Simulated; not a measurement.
# VO2: field gradients as cell or settings change, part 3 of 4

Aim: follow the field gradients at the nuclei of VO2 through further changes. The cell is an entry of the Crystallography Open Database (COD). Its positions were relaxed in an earlier run. Planned: z stretched by +2 %, ions relaxed; z stretched by +3 %, ions relaxed; functional LDA at the relaxed positions; functional PBEsol at the relaxed positions.

DFT, PBE, plane-wave PAW, default files, scalar-relativistic, as far as a step names no other.

### Step 4. Functional LDA at the relaxed positions

Contents of input.yaml:

```yaml
crystal:
  lattice:
    - [6.015, -1.8465, 0.0]
    - [6.015, 1.8465, 0.0]
    - [-1.7803600742, 0.0, 6.1682021697]
  atoms:
    - { symbol: V, position: [0.8039411142, 0.8039411142, 0.7220041174], spin: 1.0 }
    - { symbol: V, position: [0.1960588858, 0.1960588858, 0.2779958826], spin: 1.0 }
    - { symbol: V, position: [0.9005390809, 0.9005390809, 0.2973193573], spin: 1.0 }
    - { symbol: V, position: [0.0994609191, 0.0994609191, 0.7026806427], spin: 1.0 }
    - { symbol: O, position: [0.6349626456, 0.6349626456, 0.7046689669] }
    - { symbol: O, position: [0.3650373544, 0.3650373544, 0.2953310331] }
    - { symbol: O, position: [0.8627947944, 0.8627947944, 0.9933525006] }
    - { symbol: O, position: [0.1372052056, 0.1372052056, 0.0066474994] }
    - { symbol: O, position: [0.9407217079, 0.9407217079, 0.6319640941] }
    - { symbol: O, position: [0.0592782921, 0.0592782921, 0.3680359059] }
    - { symbol: O, position: [0.7334699262, 0.7334699262, 0.3421015627] }
    - { symbol: O, position: [0.2665300738, 0.2665300738, 0.6578984373] }
magnetization:
  spin_polarized: true
kpoints:
  mp_grid: { grid: [10, 10, 6] }
scf:
  occupations: { method: fermi_dirac, width: 0.05 }
hamiltonian:
  xc: lda
  pseudopotentials: { kind: paw }
output:
  forces: true
  stress: true
  populations: true
  efg:
    quadrupole_moments_barn: { V: -0.052, O: -0.02558 }
    contact_densities: true
```

The run is started by

```
> dft run input.yaml --threads 4 --pin off --max-ram 8192MiB --backend cpu --events-out ev --progress --plain --runs-dir out
```

The program printed:

```text
Warning: RAYON_NUM_THREADS=4 ignored (pool sized by the plan → 4); use --threads N
Engine: dft, x86_64-unknown-linux-gnu
Pseudopotentials: kind: paw
Pseudopotential: V, paw, valence charge 13, recommended cutoff 420 eV (normal), V.paw
Pseudopotential: O, paw, valence charge 6, recommended cutoff 420 eV (normal), O.paw
Functional definition: SPW92
  exchange = slater_x
  correlation = pw_c
Crystal: 12 atoms, lattice volume = 137.017 Å³
Basis set: ecut = 420 eV, 2677 PW (Γ)
Bands: 64, of which v1, the nominal top of the filled ones, is band 50 counted from 1 (49 counted from 0)
Symmetry: 4 space group operations
Space group: C2/m (ITA 12), of the structure as read, at distance tolerance 5.2e-5 Å
Magnetic group: BNS 12.58 (UNI 65), of the structure as read, at distance tolerance 5.2e-5 Å
k-points: 172 of 600
Non-local potential: V, projectors of the file, l = 0: 3, l = 1: 2, l = 2: 3, l = 3: 1
Non-local potential: O, projectors of the file, l = 0: 2, l = 1: 2, l = 2: 1
PAW form: soft (Blöchl's): semilocal exchange-correlation on the pseudo side does not see the compensation charge
PAW frozen core: V, regenerated for the run's functional, and the local potential with it (the file was generated under x = pbe(κ = 0.804, μ = 0.2195149727645171), c = pbe(β = 0.06672455060314922))
PAW frozen core: O, regenerated for the run's functional, and the local potential with it (the file was generated under x = pbe(κ = 0.804, μ = 0.2195149727645171), c = pbe(β = 0.06672455060314922))
PAW one-centre angular grid: V, 590 points (default); XC on 64 Gauss nodes
PAW one-centre angular grid: O, 110 points (default); XC on 64 Gauss nodes
Initial density: superposition of atomic densities (chi_scale 0.1, normalization cell, long waves kept (reshape's long-wave potential 0.09 eV rms))
Starting moments: Σ|m| = 4 μB on 4 of 12 sites
Initial wavefunctions: pseudopotential atomic-orbital guess
Functional: x = slater, c = lda
SCF iter   1: F=—  HF=-15893.356041 eV  |F-HF|=—  |Δ(HF+E_count)|=         —  Δρ=3.37e-2 (↑3.37e-2 ↓2.77e-2)  dr2=3.95e0  dr2_m=4.25e-1  M=3.998 μB ∫|m|=4.510 μB  β_m=0.30  ethr=3.10e-3  ⟨swp⟩=5.6  Hψ=75010  notcnv=0
Mixer restart at iter 1: flushing history
preconditioner: auto → Kerker (q_TF=auto, 2.589 Å⁻¹)  [metal: Δε(μ)=0.002 eV  Ē_g=9.921 eV  σ=0.050 eV  W_gap=0.01  n_scr=40 (ndim 8)  ℏωp=26.2 eV  f_vac=0.052  D(μ)=6.47/eV (n_scr^D=58)]
spin=Collinear: Kerker preconditioning applied to the charge; magnetization (m = ρ↑ − ρ↓) channel mixes plain (no charge-response kernel on spin).
SCF iter   2: F=—  HF=-15892.575106 eV  |F-HF|=—  |Δ(HF+E_count)|=   7.81e-1  Δρ=2.51e-2 (↑2.51e-2 ↓1.97e-2)  dr2=2.62e0  dr2_m=1.86e-1  M=3.998 μB ∫|m|=4.589 μB  β_m=0.61  ethr=3.10e-3  ⟨swp⟩=2.0  Hψ=29136  notcnv=0  defer=672
SCF iter   3: F=—  HF=-15892.839397 eV  |F-HF|=—  |Δ(HF+E_count)|=   2.64e-1  Δρ=8.18e-3 (↑8.18e-3 ↓8.09e-3)  dr2=8.64e-1  dr2_m=7.14e-3  M=3.997 μB ∫|m|=4.719 μB  β_m=0.69  ethr=2.62e-3  ⟨swp⟩=2.0  Hψ=34679  notcnv=0  defer=673
SCF iter   4: F=—  HF=-15892.519523 eV  |F-HF|=—  |Δ(HF+E_count)|=   3.20e-1  Δρ=4.93e-3 (↑4.93e-3 ↓4.09e-3)  dr2=2.44e-1  dr2_m=2.22e-3  M=3.997 μB ∫|m|=4.758 μB  β_m=0.84  ethr=8.64e-4  ⟨swp⟩=2.6  Hψ=36112  notcnv=0  defer=666
SCF iter   5: F=—  HF=-15892.522810 eV  |F-HF|=—  |Δ(HF+E_count)|=         —  Δρ=3.50e-3 (↑3.50e-3 ↓3.22e-3)  dr2=9.87e-2  dr2_m=3.25e-4  M=3.997 μB ∫|m|=4.727 μB  β_m=0.84  ethr=2.44e-4  ⟨swp⟩=2.0  Hψ=35832  notcnv=0  defer=666
Mixer restart at iter 5: flushing history
SCF iter   6: F=—  HF=-15892.531340 eV  |F-HF|=—  |Δ(HF+E_count)|=   8.53e-3  Δρ=1.88e-3 (↑1.88e-3 ↓1.69e-3)  dr2=4.21e-2  dr2_m=1.84e-4  M=3.997 μB ∫|m|=4.726 μB  β_m=0.87  ethr=9.87e-5  ⟨swp⟩=2.0  Hψ=36081  notcnv=0  defer=666
SCF iter   7: F=—  HF=-15892.530316 eV  |F-HF|=—  |Δ(HF+E_count)|=   1.02e-3  Δρ=1.16e-3 (↑1.16e-3 ↓9.44e-4)  dr2=2.35e-2  dr2_m=1.37e-4  M=3.997 μB ∫|m|=4.721 μB  β_m=0.93  ethr=4.21e-5  ⟨swp⟩=2.2  Hψ=36038  notcnv=0  defer=663
SCF iter   8: F=—  HF=-15892.528683 eV  |F-HF|=—  |Δ(HF+E_count)|=   1.63e-3  Δρ=7.93e-4 (↑7.93e-4 ↓4.22e-4)  dr2=3.71e-3  dr2_m=1.30e-4  M=3.997 μB ∫|m|=4.715 μB  β_m=0.88  ethr=2.35e-5  ⟨swp⟩=2.0  Hψ=35185  notcnv=0  defer=663
SCF iter   9: F=—  HF=-15892.528525 eV  |F-HF|=—  |Δ(HF+E_count)|=   1.57e-4  Δρ=5.68e-4 (↑5.68e-4 ↓2.04e-4)  dr2=9.98e-4  dr2_m=9.58e-5  M=3.997 μB ∫|m|=4.712 μB  β_m=0.86  ethr=3.71e-6  ⟨swp⟩=2.0  Hψ=36025  notcnv=0  defer=655
SCF iter  10: F=—  HF=-15892.528526 eV  |F-HF|=—  |Δ(HF+E_count)|=   4.83e-7  Δρ=3.13e-4 (↑3.13e-4 ↓1.27e-4)  dr2=2.44e-4  dr2_m=2.68e-5  M=3.997 μB ∫|m|=4.711 μB  β_m=0.93  ethr=9.98e-7  ⟨swp⟩=2.0  Hψ=30521  notcnv=0  defer=652
SCF iter  11: F=—  HF=-15892.528601 eV  |F-HF|=—  |Δ(HF+E_count)|=   7.51e-5  Δρ=1.95e-4 (↑1.95e-4 ↓9.43e-5)  dr2=1.16e-4  dr2_m=7.53e-6  M=3.997 μB ∫|m|=4.712 μB  β_m=0.93  ethr=2.44e-7  ⟨swp⟩=2.0  Hψ=30974  notcnv=0  defer=649
SCF iter  12: F=—  HF=-15892.528607 eV  |F-HF|=—  |Δ(HF+E_count)|=   6.34e-6  Δρ=4.52e-5 (↑4.52e-5 ↓3.28e-5)  dr2=1.76e-5  dr2_m=2.76e-7  M=3.997 μB ∫|m|=4.712 μB  β_m=0.97  ethr=1.16e-7  ⟨swp⟩=2.0  Hψ=31007  notcnv=0  defer=643
SCF iter  13: F=—  HF=-15892.528607 eV  |F-HF|=—  |Δ(HF+E_count)|=   3.41e-7  Δρ=7.58e-5 (↑7.58e-5 ↓1.32e-5)  dr2=1.30e-5  dr2_m=1.42e-6  M=3.997 μB ∫|m|=4.712 μB  β_m=0.98  ethr=1.76e-8  ⟨swp⟩=2.1  Hψ=32645  notcnv=0  defer=640
SCF iter  14: F=—  HF=-15892.528607 eV  |F-HF|=—  |Δ(HF+E_count)|=   1.42e-8  Δρ=2.22e-5 (↑2.22e-5 ↓6.13e-6)  dr2=1.21e-6  dr2_m=1.39e-7  M=3.997 μB ∫|m|=4.712 μB  β_m=0.98  ethr=1.30e-8  ⟨swp⟩=2.0  Hψ=27821  notcnv=0  defer=640
SCF iter  15: F=—  HF=-15892.528607 eV  |F-HF|=—  |Δ(HF+E_count)|=   6.72e-8  Δρ=1.04e-5 (↑1.04e-5 ↓2.51e-6)  dr2=2.48e-7  dr2_m=2.83e-8  M=3.997 μB ∫|m|=4.712 μB  β_m=0.99  ethr=1.21e-9  ⟨swp⟩=2.4  Hψ=37102  notcnv=0  defer=640
SCF iter  16: F=—  HF=-15892.528607 eV  |F-HF|=—  |Δ(HF+E_count)|=   6.31e-9  Δρ=3.85e-6 (↑3.85e-6 ↓1.49e-6)  dr2=4.08e-8  dr2_m=2.82e-9  M=3.997 μB ∫|m|=4.712 μB  β_m=0.89  ethr=2.48e-10  ⟨swp⟩=2.2  Hψ=31942  notcnv=0  defer=640
SCF iter  17: F=-15892.528607 eV  HF=-15892.528607 eV  |F-HF|=3.48e-8  |Δ(HF+E_count)|=   3.41e-9  Δρ=3.66e-6 (↑3.66e-6 ↓7.82e-7)  dr2=3.86e-8  dr2_m=3.27e-9  M=3.997 μB ∫|m|=4.712 μB  ethr=4.08e-11  ⟨swp⟩=6.7  Hψ=71586  notcnv=0
SCF 1 converged in 17 iterations: F = -15892.528607 eV  dr2 = 3.86e-8
SCF converged after 17 iterations
Magnetization: 3.9971 μB (51.9986 up, 48.0014 down)
Absolute magnetization: 4.7122 μB (∫|ρ↑−ρ↓|, with the PAW one-centre terms)
Spin contamination: 0.0481 ħ² per cell (⟨S²⟩ above its minimum at these occupations)
Per-site moments (μB) at R_I (Å): [(0.63172348407157, 0.6966199487562076), (0.63172348407157, 0.6966199487562079), (0.886180686312694, 0.7574699974908365), (0.8861806863126948, 0.7574699974908372), (-0.032766127367866694, 0.7814783640193061), (-0.03276612736786644, 0.781478364019306), (-0.07425556341540168, 0.6966199487562076), (-0.07425556341540177, 0.6966199487562079), (-0.03697109693541688, 0.7574699974908372), (-0.03697109693541704, 0.7574699974908365), (-0.009160771030681266, 0.7911790187545047), (-0.009160771030681166, 0.791179018754505)]
Free energy (F): -15892.528607 eV
Harris-Foulkes:  -15892.528607 eV  (|F-HF|=3.48e-8)
Internal energy: -15892.484297 eV  (E = F + TS)
E sigma→0 (E₀):  -15892.506452 eV
Entropy (-TS):   -0.044309 eV (-3.692 meV/atom)
Fermi energy:    8.705550 eV
--- Per-component energies (eV) ---
  E_band       = -1125.197086
  E_kinetic    = 2723.408688
  E_local      = -9119.397136  (includes V_loc(G=0)·N_el)
  E_nonlocal   = 220.390711
  E_hartree    = 3758.675210
  E_xc         = -1091.489164
  E_vxc        = -1397.750407  (∫ρ·V_xc dr)
  E_paw        = -5411.752673  (= ΣΔE_a)
  E_vpaw       = -1069.222395  (= ΣTr[D̂ρ^β])
  E_aug_tail   = 0.020800  (compensation charges beyond the density's cutoff)
  E_ewald      = -6974.500704
  E_core_change = 2.159971  (= ΣΔE_core)
  E_smearing   = -0.044309  (= −TS)
  E_closure    = 0.000000  (closes the sum)
  Σ components = -15892.528607   (vs F -15892.528607, Δ=0.00e0)
--- Forces (eV/Å), atoms counted from 1 ---
  atom   1  V     -0.01657580     0.00000000    -0.01718039
  atom   2  V      0.01657580     0.00000000     0.01718039
  atom   3  V     -0.04114118     0.00000000    -0.05457648
  atom   4  V      0.04114118     0.00000000     0.05457648
  atom   5  O      0.23036928     0.00000000    -0.02122771
  atom   6  O     -0.23036928     0.00000000     0.02122771
  atom   7  O     -0.17093024     0.00000000    -0.01334120
  atom   8  O      0.17093024     0.00000000     0.01334120
  atom   9  O     -0.00203454     0.00000000    -0.10195292
  atom  10  O      0.00203454     0.00000000     0.10195292
  atom  11  O      0.21452597     0.00000000    -0.00431504
  atom  12  O     -0.21452597     0.00000000     0.00431504
  max |Σ_I F_I| component: 2.78e-17 eV/Å
--- Stress (GPa, compression-positive) ---
      -12.556596       0.000000      -0.946451
        0.000000     -10.700632       0.000000
       -0.946452       0.000000     -12.703408
  P = ⅓ Tr σ = -11.9869 GPa (-119.869 kbar)
--- PAW observables at the nuclei: V_zz in 10²¹ V/m², potentials from the cell's mean, atoms counted from 1 ---
  atom   1  V  V_zz =    +2.321472   η = 0.4926   by run symmetry: allowed   C_q = -2.9189 MHz
            electrostatic potential = -2688.011827 V   contact ρ = 65599.532566 e/Å³   contact ρ_s (e/Å³): all electrons -0.523505, valence +1.114542
  atom   2  V  V_zz =    +2.321472   η = 0.4926   by run symmetry: allowed   C_q = -2.9189 MHz
            electrostatic potential = -2688.011827 V   contact ρ = 65599.532566 e/Å³   contact ρ_s (e/Å³): all electrons -0.523505, valence +1.114542
  atom   3  V  V_zz =    +2.006951   η = 0.7167   by run symmetry: allowed   C_q = -2.5234 MHz
            electrostatic potential = -2688.162481 V   contact ρ = 65596.559396 e/Å³   contact ρ_s (e/Å³): all electrons -0.655356, valence +1.455685
  atom   4  V  V_zz =    +2.006951   η = 0.7167   by run symmetry: allowed   C_q = -2.5234 MHz
            electrostatic potential = -2688.162481 V   contact ρ = 65596.559396 e/Å³   contact ρ_s (e/Å³): all electrons -0.655356, valence +1.455685
  atom   5  O  V_zz =    -2.507178   η = 0.8019   by run symmetry: allowed   C_q = +1.5507 MHz
            electrostatic potential = -622.163683 V   contact ρ = 2125.399236 e/Å³   contact ρ_s (e/Å³): all electrons -0.068279, valence -0.138652
  atom   6  O  V_zz =    -2.507178   η = 0.8019   by run symmetry: allowed   C_q = +1.5507 MHz
            electrostatic potential = -622.163683 V   contact ρ = 2125.399236 e/Å³   contact ρ_s (e/Å³): all electrons -0.068279, valence -0.138652
  atom   7  O  V_zz =    -0.882750   η = 0.8027   by run symmetry: allowed   C_q = +0.5460 MHz
            electrostatic potential = -621.893041 V   contact ρ = 2126.970927 e/Å³   contact ρ_s (e/Å³): all electrons -0.184017, valence -0.341177
  atom   8  O  V_zz =    -0.882750   η = 0.8027   by run symmetry: allowed   C_q = +0.5460 MHz
            electrostatic potential = -621.893041 V   contact ρ = 2126.970927 e/Å³   contact ρ_s (e/Å³): all electrons -0.184017, valence -0.341177
  atom   9  O  V_zz =    +1.789171   η = 0.2662   by run symmetry: allowed   C_q = -1.1066 MHz
            electrostatic potential = -621.952384 V   contact ρ = 2125.417690 e/Å³   contact ρ_s (e/Å³): all electrons -0.164707, valence -0.242457
  atom  10  O  V_zz =    +1.789171   η = 0.2662   by run symmetry: allowed   C_q = -1.1066 MHz
            electrostatic potential = -621.952384 V   contact ρ = 2125.417690 e/Å³   contact ρ_s (e/Å³): all electrons -0.164707, valence -0.242457
  atom  11  O  V_zz =    +2.630823   η = 0.5154   by run symmetry: allowed   C_q = -1.6272 MHz
            electrostatic potential = -621.999679 V   contact ρ = 2124.945921 e/Å³   contact ρ_s (e/Å³): all electrons -0.036958, valence -0.060100
  atom  12  O  V_zz =    +2.630823   η = 0.5154   by run symmetry: allowed   C_q = -1.6272 MHz
            electrostatic potential = -621.999679 V   contact ρ = 2124.945921 e/Å³   contact ρ_s (e/Å³): all electrons -0.036958, valence -0.060100
--- Band table (eV; the first three rows and the last of 344) ---
  k-point 0 ↑: bands = ["-56.8084", "-56.8034", "-56.7251", "-56.7167", "-31.1808", "-31.1341", "-31.0135", "-30.9862", "-30.9477", "-30.9325", "-30.8798", "-30.8727", "-30.8718", "-30.8410", "-30.8407", "-30.8188", "-11.2005", "-10.3379", "-9.9060", "-9.8454", "-9.6421", "-9.6406", "-9.5901", "-9.4534", "1.5769", "1.8038", "1.9955", "2.0719", "2.3442", "2.3518", "2.6752", "2.7322", "3.0493", "3.3524", "3.7231", "4.0205", "4.1428", "4.5629", "4.5775", "4.6913", "4.7188", "5.0425", "5.0520", "5.2509", "5.2818", "5.4041", "5.9051", "5.9893", "7.8444", "8.1363", "8.4422", "8.5608", "8.6110", "8.8491", "9.6050", "9.7783", "9.7817", "9.9741", "10.1895", "10.3958", "10.4023", "10.8825", "11.2053", "11.4181"]
  k-point 1 ↑: bands = ["-56.8084", "-56.8034", "-56.7251", "-56.7167", "-31.1796", "-31.1345", "-31.0118", "-30.9865", "-30.9473", "-30.9330", "-30.8795", "-30.8743", "-30.8722", "-30.8418", "-30.8398", "-30.8198", "-11.1704", "-10.3627", "-9.9573", "-9.8043", "-9.6656", "-9.6410", "-9.5754", "-9.4441", "1.6236", "1.7732", "1.9747", "1.9862", "2.3181", "2.5816", "2.6770", "2.7152", "3.0625", "3.1869", "3.7748", "4.1555", "4.2152", "4.4559", "4.4605", "4.7307", "4.7983", "4.9525", "5.0469", "5.2364", "5.3311", "5.4489", "5.8655", "5.9273", "7.8958", "8.1545", "8.4487", "8.5567", "8.5888", "8.8275", "9.5604", "9.7400", "9.7773", "9.9690", "10.2490", "10.3936", "10.4654", "10.6832", "11.2008", "11.3998"]
  k-point 2 ↑: bands = ["-56.8082", "-56.8035", "-56.7252", "-56.7166", "-31.1777", "-31.1344", "-31.0084", "-30.9874", "-30.9465", "-30.9340", "-30.8786", "-30.8775", "-30.8729", "-30.8433", "-30.8382", "-30.8215", "-11.1020", "-10.4226", "-10.0121", "-9.7783", "-9.6817", "-9.6493", "-9.5571", "-9.4272", "1.7036", "1.7290", "1.8730", "1.9689", "2.3664", "2.6397", "2.6802", "2.8339", "3.0999", "3.1522", "3.9011", "4.0000", "4.1955", "4.3403", "4.4084", "4.6624", "4.9748", "5.0009", "5.0342", "5.2423", "5.3765", "5.5304", "5.7118", "5.8738", "8.0227", "8.1945", "8.4380", "8.4759", "8.5857", "8.7586", "9.5459", "9.6951", "9.7147", "9.9565", "10.2904", "10.3357", "10.3929", "10.6389", "11.2039", "11.3514"]
  k-point 171 ↓: bands = ["-55.9096", "-55.9051", "-55.5645", "-55.5547", "-30.4353", "-30.3910", "-30.0694", "-30.0538", "-29.9442", "-29.9255", "-29.8433", "-29.8337", "-29.8258", "-29.7917", "-29.6607", "-29.6261", "-10.8037", "-10.5519", "-9.9846", "-9.9416", "-9.7474", "-9.6744", "-9.5794", "-9.4829", "1.9123", "2.0168", "2.1819", "2.4083", "2.5194", "2.5709", "2.7858", "3.0702", "3.1849", "3.5701", "4.0027", "4.0994", "4.2005", "4.2527", "4.6301", "4.7939", "4.8092", "4.8691", "4.8865", "5.1016", "5.3876", "5.7522", "5.9572", "6.0036", "9.1027", "9.2725", "9.3063", "9.5106", "9.5366", "9.5629", "10.2897", "10.5538", "10.5553", "10.6254", "10.9203", "11.0795", "11.1578", "11.1694", "11.2224", "11.4450"]
--- Löwdin populations: 12 sites ---
  site symbol       q [e]    m [muB]
     0      V     11.7026     0.9451
     1      V     11.7026     0.9451
     2      V     11.7071     1.2314
     3      V     11.7071     1.2314
     4      O      6.6341    -0.0402
     5      O      6.6341    -0.0402
     6      O      6.4758    -0.0998
     7      O      6.4758    -0.0998
     8      O      6.6121    -0.0486
     9      O      6.6121    -0.0486
    10      O      6.6977    -0.0086
    11      O      6.6977    -0.0086
  spilling = 0.003413 (of n_electrons = 100.000000)
```

Wall time 27 s (4 threads of AMD EPYC 9R45 (Zen 5), shared host); peak memory 2.1 GiB.

The run ends with no gap over 0.1 eV on the mesh, largest force 0.231 eV/Å, pressure -12.0 GPa, net moment 4.00 μB.

What changed since step 2 (V_zz in 10²¹ V/m²):

```
site   atoms  V_zz, changed cell  V_zz, LDA  η, changed cell  η, LDA  m, changed cell (μB)  m, LDA (μB)
  V1    1, 2                3.90       2.32             0.20    0.49                  0.60         0.63
  V3    3, 4                1.30       2.01             0.79    0.72                  0.97         0.89
  O5    5, 6               -2.71      -2.51             0.69    0.80                 -0.05        -0.03
  O7    7, 8                1.42      -0.88             0.97    0.80                 -0.08        -0.07
  O9   9, 10                2.06       1.79             0.08    0.27                 -0.05        -0.04
 O11  11, 12                3.23       2.63             0.53    0.52                 -0.01        -0.01
```

The sizes of the gradients above 0.15 moved by 28 % in the median, 54 % at the site that moves most (small gradients counted from 0.15; V3, 1.30 to 2.01), with a change of sign at O7 (η is near 1 before and after, so this only swaps two nearly equal components). The two runs have different cells, so this isn't the effect of the setting alone.

[end of part 3 of 4]
